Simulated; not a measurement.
## InAs under changes of volume

One of the cells (28.529 Å³/atom); the others are scaled copies at fixed shape and fractional positions:

```
In As
1.0
     4.31140    0.00000    0.00000
    -2.15570    3.73378    0.00000
     0.00000    0.00000    7.08879
In As
2 2
Direct
  0.33333 0.66667 0.00059
  0.66667 0.33333 0.50059
  0.33333 0.66667 0.37491
  0.66667 0.33333 0.87491
```

Measurements of this composition are mostly on another form, of space group No. 216.

```yaml
Program: an electronic-structure code
Functional: rPW86-PBE
Dispersion: rVV10
Potentials_or_basis: built-in PAW
Cutoff: "420 eV (not typed: the program's choice for these potentials)"
k_mesh: 7 × 7 × 4
Occupations: fermi-dirac, width 0.05 eV
Spin: no spin polarisation
```

| volume (Å³/atom) | energy over the lowest point (meV/atom) | pressure (GPa) | largest force (eV/Å) |
| --- | --- | --- | --- |
| 26.817 | 63.49 | 7.1 | 0.041 |
| 27.387 | 41.22 | 5.5 | 0.034 |
| 27.958 | ? | ? | ? |
| 28.529 | 12.20 | 2.8 | 0.023 |
| 29.099 | 4.41 | 1.6 | 0.018 |
| 29.670 | 0.48 | 0.6 | 0.013 |
| 30.240 | 0.00 | -0.3 | 0.009 |

Question: What does the run at 27.958 Å³/atom give?

Answer: Energy over the lowest point 24.30 meV/atom; pressure 4.0 GPa; largest force 0.028 eV/Å.

Worked out: A Birch-Murnaghan fit of order 3 (a polynomial in V^(-2/3)) to the other rows has its minimum at 30.04 Å³/atom with B0 = V·E''(V) = 48 GPa and B' = 4.8 at fixed shape and positions, which overstates the stiffness. It gives 24.30 meV/atom at 27.958 Å³/atom, against the run's 24.30, and -dE/dV = 4.0 GPa, against 4.0.

Energies are extrapolated to zero smearing.

Caveats: pairwise dispersion overbinds metals, which lowers pressure and volume; the PAW data sets come from PBE, with cores solved anew for the run's functional, which leaves a small shift of forces and pressure.

Time and hardware: 7 timed runs behind this (inputs of 4 atoms) took 3 to 4 s of wall time each (median 3.4 s), on 2 threads of Intel Xeon Platinum 8581C (Emerald Rapids). Launch command: `dft run input.yaml --threads 2 --pin off --max-ram 5120MiB --backend cpu --events-out ev --progress --plain --runs-dir out`. The hosts were shared with other jobs. The program was a development build.
